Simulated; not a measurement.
CsAlMo₂O₈: gradients before and after relaxing the atoms

Start: a structure deposited in the COD, atoms as given.

Space group P-3m1 (No. 164); a = 5.5510, c = 8.0370 Å, γ = 120.00°.

| site | Wyckoff | site symmetry | x | y | z |
| --- | --- | --- | --- | --- | --- |
| Cs | 1a | -3m. | 0.0000 | 0.0000 | 0.0000 |
| Al | 1b | -3m. | 0.0000 | 0.0000 | 0.5000 |
| Mo | 2d | 3m. | 0.3333 | 0.6667 | 0.7040 |
| O5 | 2d | 3m. | 0.3333 | 0.6667 | 0.9182 |
| O7 | 6i | .m. | 0.1585 | 0.3170 | 0.6377 |

One atom of each set is listed.

Computed with an electronic-structure code: DFT, PBE, plane waves and PAW, scalar-relativistic, 420 eV cutoff, Γ-centred 5×5×3 k-points, Fermi–Dirac smearing 0.02 eV.

The largest force at the start is 0.73 eV/Å. Relaxing the ions at fixed cell moves them by 0.060 Å at most (atom 5, O) and 0.034 Å rms. End positions:

Cs (0.0000, 0.0000, 0.0000)
Al (0.0000, 0.0000, 0.5000)
Mo (0.3333, 0.6667, 0.7097)
O5 (0.3333, 0.6667, 0.9256)
O7 (0.1577, 0.3154, 0.6402)

```json
{"site": "Cs", "moved (Å)": "0.000", "first shell before": "12 O at 3.27–3.29 Å", "first shell after": "12 O at 3.26–3.27 Å", "V_zz before (10²¹ V/m²)": "-1.89", "η before": "0.00"}
{"site": "Al", "moved (Å)": "0.000", "first shell before": "6 O at 1.88 Å", "first shell after": "6 O at 1.89 Å", "V_zz before (10²¹ V/m²)": "-0.065", "η before": "0.00"}
{"site": "Mo", "moved (Å)": "0.046", "first shell before": "4 O at 1.72–1.76 Å", "first shell after": "4 O at 1.74–1.78 Å", "V_zz before (10²¹ V/m²)": "3.68", "η before": "0.00"}
{"site": "O5", "moved (Å)": "0.060", "first shell before": "1 Mo at 1.72 Å", "first shell after": "1 Mo at 1.74 Å", "V_zz before (10²¹ V/m²)": "0.99", "η before": "0.00"}
{"site": "O7", "moved (Å)": "0.021", "first shell before": "1 Mo at 1.76 Å, 1 Al at 1.88 Å, angle 162°", "first shell after": "1 Mo at 1.78 Å, 1 Al at 1.89 Å, angle 162°", "V_zz before (10²¹ V/m²)": "3.71", "η before": "0.33"}
```

Question: How do the gradients change?

Answer: 

```
site  V_zz after  η after  change of V_zz
  Cs       -2.36     0.00           -0.47
  Al       -0.21     0.00           -0.15
  Mo        1.75     0.00           -1.93
  O5        1.08     0.00           +0.09
  O7        3.90     0.35           +0.19
```

The largest change of V_zz is on Mo, from 3.68 to 1.75. In per cent, |V_zz| changes by +25 on Cs, -53 on Mo, +5 to +9 on O (all sites that start above 0.5).

Without spin–orbit coupling (the program notes it for Cs and Mo) the gradients can shift by some per cent, and by up to a factor of two, as the program warns.

Cost: of two timed runs behind this (inputs of 12 atoms), the shorter took 12 s of wall time and the longer 27 s, on one thread of Arm Neoverse V2. Launch command: `dft run input.yaml --threads 1 --pin off --max-ram 2560MiB --backend cpu --events-out ev --progress --plain --runs-dir out`. The hosts were shared, so the times are rough. The program was a development build.
